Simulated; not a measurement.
HgPd, DFT, PBEsol, all-electron LAPW, scalar-relativistic, run on 1 thread of Arm Neoverse V2 on a shared host.

The cell is COD entry 1537801, as deposited and not checked against the literature; nothing was relaxed. The listed cell was then made from it by scaling, straining or moving an atom.

Command: `dft run input.yaml --threads 1 --pin off --max-ram 3072MiB --backend cpu --events-out ev --progress --plain --runs-dir out`

```yaml
crystal:
  lattice:
    - [3.0299525574, -0.0151497628, -0.0151497628]
    - [-0.0151497628, 3.0299525574, -0.0151497628]
    - [-0.01846, -0.01846, 3.692]
  atoms:
    - { symbol: Hg, position: [0.0, 0.0, 0.0] }
    - { symbol: Pd, position: [0.5, 0.5, 0.5] }
kpoints:
  mp_grid: { grid: [11, 11, 9] }
  band_path:
    path:
      - [0.0, 0.0, 0.0]
      - [-0.5, 0.5, 0.0]
      - [-0.5, 0.5, 0.5]
      - [0.0, 0.0, 0.5]
      - [0.0, 0.0, 0.0]
      - [-0.5, 0.0, 0.5]
      - [0.0, 0.0, 0.0]
      - [-0.5, 0.0, 0.0]
    npoints: 5
scf:
  occupations: { method: fermi_dirac, width: 0.05 }
hamiltonian:
  xc: pbesol
  pseudopotentials: { kind: all_electron, lapw: { basis_error: 0.0005 } }
output:
  forces: true
  stress: true
  eigenvalues: true
```

Task: How large is the problem that the program sets up?

Result: 300 irreducible k-points, 363 plane waves at Γ, 44 bands.

Task: About how long does it take, and how much memory does it use?

Result: 2.1 min of wall time for 8 SCF iterations, with a peak of 1.3 GiB. Times on shared machines scatter by tens of per cent.
